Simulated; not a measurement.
# GeS: stationary points along a deformation path

Theory: DFT LDA, scalar-relativistic, plane waves, PAW. The runs took a 420 eV cutoff, a Γ-centred 10×10×10 mesh and Gaussian smearing (0.05 eV). No spin polarisation. Energies are free energies at this smearing, counted from the undisturbed cell; pressure is positive in compression.

Zero of the scan (as given, not relaxed at this level; it stands at -3.4 GPa; this form isn't the usual structure):

```yaml
crystal:
  lattice:
    - [1.93412, -5.52900, 0.00000]
    - [1.93412, 5.52900, 0.00000]
    - [0.00000, 0.00000, 3.86175]
  atoms:
    - { symbol: Ge, position: [0.86170, 0.13830, 0.25000] }
    - { symbol: Ge, position: [0.13830, 0.86170, 0.75000] }
    - { symbol: S, position: [0.64910, 0.35090, 0.25000] }
    - { symbol: S, position: [0.35090, 0.64910, 0.75000] }
```

The cell holds layers and no dispersion correction was added, so their binding is poorly described.

At fixed volume and fractional coordinates, lengths along (0.000, 0.000, 1.000) are scaled against those across it; ρ is that ratio over its starting value. V = 20.648 Å³/atom. Δσ is the stress along the axis less the mean stress across it (compression positive).

```
    ρ  ΔE (meV/atom)  Δσ (GPa) space group
0.850           77.6     11.26         Cmcm
0.920           19.6      5.86         Cmcm
0.960            3.7      2.71         Cmcm
1.000            0.0     -0.60         Cmcm
1.100           35.7     -8.01         Cmcm
1.200          118.1    -13.85         Cmcm
```

Task: How does the stress give the slope of the energy, and where is the energy stationary?

Result: Along the path d ln(length) is 2/3 d ln ρ on the axis and −1/3 d ln ρ across it, so dE/d ln ρ = −(2/3) V Δσ: the energy falls with ρ where Δσ is positive. Δσ vanishes or changes sign between ρ = 0.960 and 1.000, a minimum (near 0.99 by linear interpolation). Pairs of stationary points between two samples would go unseen, and could change a minimum read from distant neighbours into a maximum.

Task: Integrate that slope from ρ = 1 to 1.200 by the trapezoid rule.

Result: With V/N in Å³ and 1 eV/Å³ = 160.2 GPa the slopes at ρ = 1.000, 1.100, 1.200 are 51, 688, 1190 meV/atom per unit of ln ρ. The steps add 35.2 + 81.7 = 116.9 meV/atom, against 118.1 from the energies; the trapezoid rule misses the curvature of the slope within each step.

Forces appear on the atoms along this scan, and letting them relax would lower the energy and soften the response. The gap closes along the scan, which can put kinks into the curve.

Run times: 6 of the runs behind this (LDA single point; inputs of 4 atoms) took 15 to 19 s of wall time each (median 16 s), on one thread (processor not recorded). The program was a development build.
